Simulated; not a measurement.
# RbBiS2 (R-3m), a sublattice moved along a line

Method: DFT PBEsol, scalar-relativistic, plane waves, PAW. Settings: plane waves to 420 eV, k-mesh 9×9×9 (Γ-centred), Gaussian smearing 0.05 eV. Spin–orbit coupling is left out, which can shift energies with elements as heavy as these. No spin polarisation. Energies are free energies at this smearing, counted from the undisturbed cell; pressure is positive in compression.

Reference structure (as given, not relaxed at this level; it stands at -1.2 GPa, and it needn't be the usual structure):

```xyz
4
Lattice="2.0777 1.1996 7.7139 -2.0777 1.1996 7.7139 0.0000 -2.3992 7.7139" Properties=species:S:1:pos:R:3 pbc="T T T"
Rb    0.0000    0.0000   11.5708
Bi    0.0000    0.0000    0.0000
S     0.0000    0.0000   16.9824
S     0.0000    0.0000    6.1591
```

Every S atom is moved by x along the Cartesian unit vector (0.000, -0.722, 0.692); the cell and all other atoms stay fixed.

x (Å), ΔE (meV/cell) and a bar:
```
  -0.5000      876.6 ##############################
  -0.2500      175.1 ######
   0.0000        0.0
   0.3750      433.9 ###############
```

Run times: 4 of the runs behind this (PBEsol single point; inputs of 4 atoms) took 12 to 53 s of wall time each, on one thread (processor not recorded). Launch command: `dft run input.yaml --threads 1 --pin off --max-ram 1228MiB --backend cpu --events-out ev --progress --plain --runs-dir out`. The program was a development build.
